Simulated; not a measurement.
Set up this calculation, as the native input.

- Task: single point
- Functional: PBE
- Potentials or basis: built-in PAW
- Cutoff: 420 eV (not typed: the program's choice for these potentials)
- k mesh: 9 × 9 × 5
- Occupations: fermi-dirac, width 0.05 eV
- Spin: no spin polarisation

Crystal: InGaN2.

```
In Ga N
1.0
     3.39929    0.00000    0.00000
    -1.69964    2.94387    0.00000
     0.00000    0.00000    5.55161
In Ga N
1 1 2
Direct
  0.99160 0.99699 0.99553
  0.66612 0.31575 0.49121
  0.01377 0.01119 0.59958
  0.67098 0.33996 0.14601
```

The cell comes from a database or a generator and needn't be the stable form of this composition.

The cell isn't the ideal one: atoms moved at random, drawn with an rms of 0.05 Å.

One way to write it, as run:

input.yaml

```yaml
crystal:
  lattice:
    - [3.3992882054, 0.0, 0.0]
    - [-1.6996441027, 2.9438699407, 0.0]
    - [0.0, 0.0, 5.551613]
  atoms:
    - { symbol: In, position: [-0.008405, -0.003009, 0.995534] }
    - { symbol: Ga, position: [0.666117, 0.315753, 0.491208] }
    - { symbol: "N", position: [0.01377, 0.011188, 0.599576] }
    - { symbol: "N", position: [0.670983, 0.339961, 0.14601] }
hamiltonian:
  xc: pbe
  pseudopotentials: { kind: paw }
kpoints:
  mp_grid: { grid: [9, 9, 5] }
scf:
  occupations: { method: fermi_dirac, width: 0.05 }
output:
  forces: true
  stress: true
  eigenvalues: true
  write_density: true
  write_potential: true
  elf: true
  volumetric_format: npy
```

Potentials or basis: built-in PAW.

The run is started by

```bash
$ dft run input.yaml --threads 2 --pin off --max-ram 5120MiB --backend cpu --events-out ev --progress --plain --runs-dir out
```

It gave:

```
Pressure               : 0.3 GPa
Largest force          : 0.630 eV/Å
Band gap on the k mesh : 0.22 eV, direct
```

Caveat: odd divisions of the mesh miss points on the zone boundary, where band edges often lie, so the gap on the mesh can be too wide; the pressure holds a Pulay correction of +0.4 GPa for the finite cutoff; spin-orbit coupling is left out, which moves the levels of the heavy elements.

It took 9.4 s on 2 threads of AMD EPYC 7B13 (Zen 3), on a shared host, peak memory 0.6 GiB.
